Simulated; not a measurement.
Crystal: EuSi2Pd2.

```
CELL_PARAMETERS angstrom
-2.11839 2.11839 4.97638
2.11839 -2.11839 4.97638
2.11839 2.11839 -4.97638
ATOMIC_POSITIONS crystal
Eu 0.00000 0.00000 0.00000
Pd 0.75000 0.25000 0.50000
Pd 0.25000 0.75000 0.50000
Si 0.37845 0.37845 0.00000
Si 0.62155 0.62155 0.00000
```

The cell is a database's computed one.

Base run:

```yaml
Program: an electronic-structure code
Functional: PBEsol
Potentials_or_basis: built-in PAW
Cutoff: "420 eV (not typed: the program's choice for these potentials)"
k_mesh: 7 × 7 × 7
Occupations: fermi-dirac, width 0.05 eV
Spin: collinear spin, ferromagnetic start
Starting_moments: "[14.0, 0.0, 0.0, 0.0, 0.0] μB"
Fixed_moment: 14 μB
```

Its results: pressure 12.9 GPa; site moments Eu +7.45; Pd +1.01; Si +0.64 μB; largest force 0.029 eV/Å.

Q: The run is repeated on the same cell with these changes: fixed moment from 14 μB to 1.8 μB; moments at the start from [14.0, 0.0, 0.0, 0.0, 0.0] to [1.8, 0.0, 0.0, 0.0, 0.0]. What comes out?

A: Pressure -4.8 GPa; site moments Eu +3.21; Pd -0.28; Si -0.13 μB; largest force 0.021 eV/Å.

Caveats: the total moment is fixed, so each spin has its own Fermi level; the PAW data sets come from PBE, with cores solved anew for the run's functional, which leaves a small shift of forces and pressure; the thresholds are loose for stress.

Of two timed runs behind this (PBEsol single point; inputs of 5 atoms), the shorter took 7.3 s of wall time and the longer 60 s, on 2 threads of Intel Xeon 6975P-C (Granite Rapids). Launch command: `dft run input.yaml --threads 2 --pin off --max-ram 5632MiB --backend cpu --events-out ev --progress --plain --runs-dir out`. The hosts were shared, so the times are rough. The program was a development build.
